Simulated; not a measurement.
**Could ZrS exist in this structure?**

Plane-wave DFT with scalar-relativistic PAW potentials. The crystal relaxes under PBE to Fm-3m with a = 5.229 Å, 17.87 Å³/atom. No spin polarisation.

```cif
data_structure
_symmetry_space_group_name_H-M 'Fm-3m'
_symmetry_Int_Tables_number 225
_cell_length_a 5.2285
_cell_length_b 5.2285
_cell_length_c 5.2285
_cell_angle_alpha 90.000
_cell_angle_beta 90.000
_cell_angle_gamma 90.000
_cell_volume 142.93
loop_
_atom_site_label
_atom_site_type_symbol
_atom_site_symmetry_multiplicity
_atom_site_Wyckoff_symbol
_atom_site_fract_x
_atom_site_fract_y
_atom_site_fract_z
_atom_site_occupancy
Zr1 Zr 4 a 0.00000 0.00000 0.00000 1
S1 S 4 b 0.50000 0.00000 0.00000 1
```

Problem. Test it against the elements, against displacements at the zone centre and against strain.

Solution.
- Energy over the elements: -1.393 eV/atom (PBE, standard states in the same functional, gases uncorrected)
- Optical modes at Γ: all 3 real, at 238 cm⁻¹ (PBE, no gap at this level, so no LO-TO term)
- Least eigenvalue of the elastic tensor: 23 GPa (PBE, smearing 0.15 eV on a cell relaxed with it; where the run has no gap this value hangs on mesh and smearing)

It passes all three tests. So it is a local minimum against everything tried and bound against the elements. Modes at other wave vectors, other structures and decomposition into other compounds weren't tested here.

Timing: 5 timed runs behind this needed 11 to 59 s of wall time each (median 25 s), on 1 to 10 threads of various Arm Neoverse and Intel Xeon processors (where recorded). For example: PBE cell relaxation, 16 s on one thread; PBE elastic-constant run, 59 s on one thread. The times give a sense of scale, and aren't a controlled comparison. Some hosts were shared, so the times are rough. The program was a development build.
